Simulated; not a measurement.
Rh as a host for H

These are results of an electronic-structure code, DFT PBE, scalar-relativistic, plane waves, PAW, not measurements.

Plane waves to 420 eV, a k mesh through Γ of 16×16×16 on the computed 1-atom cell and Gaussian smearing (0.10 eV); no spin polarisation for the host; each changed cell takes a mesh and smearing chosen by its own gap and starts from the host's moments or customary ones, or runs without spin. Cells and atoms are relaxed to the nearest stationary point that keeps the symmetry of their start (forces under 0.02 to 0.04 eV/Å, stress under 0.1 to 0.2 GPa); energies are at zero smearing, without zero-point or thermal terms.

Relaxed host (gap on the mesh 0 eV):

```yaml
crystal:
  lattice:
    - [0.00000, 1.91519, 1.91519]
    - [1.91519, 0.00000, 1.91519]
    - [1.91519, 1.91519, 0.00000]
  atoms:
    - { symbol: Rh, position: [0.00000, 0.00000, 0.00000] }
```

Cases: (1) 1 H in a 1×1×1 repeat of the cell, at (0.500 0.500 0.500) in fractions of that repeat, 1.92 Å from the nearest atom of the relaxed host; (2) 2 H in a 1×1×1 repeat of the cell, at (0.250 0.250 0.250), (0.750 0.750 0.750) in fractions of that repeat, 1.66 Å from the nearest atom of the relaxed host; (3) 1 H in a 2×2×2 repeat of the cell, at (0.250 0.250 0.250) in fractions of that repeat, 1.92 Å from the nearest atom of the relaxed host; (4) 1 H in a 2×2×2 repeat of the cell, at (0.125 0.125 0.125) in fractions of that repeat, 1.66 Å from the nearest atom of the relaxed host.

The table gives the energy per H taken from half an H2 molecule (negative: uptake is favourable), the swelling and the final surroundings.

```tsv
case	formula	energy per H (eV)	ΔV (%)	principal strains (%)	nearest host atoms of the first H
1	HRh	0.11	+17.3	+5.5 +5.5 +5.5	6 (Rh) from 2.02 Å
2	H2Rh	0.04	+47.2	+13.7 +13.7 +13.7	4 (Rh) from 1.89 Å
3	HRh8	0.21	+2.3	+0.7 +0.7 +0.7	6 (Rh) from 1.96 Å
4	HRh8	0.51	+3.4	+1.1 +1.1 +1.1	4 (Rh) from 1.74 Å
```

Each ion keeps what symmetry its start has, so a lower place off a symmetric site can be missed, above all for H.

Relaxed structure of case 2, the lowest per ion:

```cif
data_structure
_symmetry_space_group_name_H-M 'P 1'
_symmetry_Int_Tables_number 1
_cell_length_a 3.0807
_cell_length_b 3.0807
_cell_length_c 3.0807
_cell_angle_alpha 60.000
_cell_angle_beta 60.000
_cell_angle_gamma 60.000
_cell_volume 20.68
loop_
_atom_site_label
_atom_site_type_symbol
_atom_site_fract_x
_atom_site_fract_y
_atom_site_fract_z
_atom_site_occupancy
Rh1 Rh 0.00000 0.00000 0.00000 1
H1 H 0.25000 0.25000 0.25000 1
H2 H 0.75000 0.75000 0.75000 1
```

In H2Rh a bond of the host changes by more than 0.6 Å or the volume by a third: the framework has rearranged or swollen or shrunk strongly, and the figure may no longer describe a topotactic step.

Cost: 5 runs of about 2.7 core-minutes in all, on Arm Neoverse V2 (shared hosts).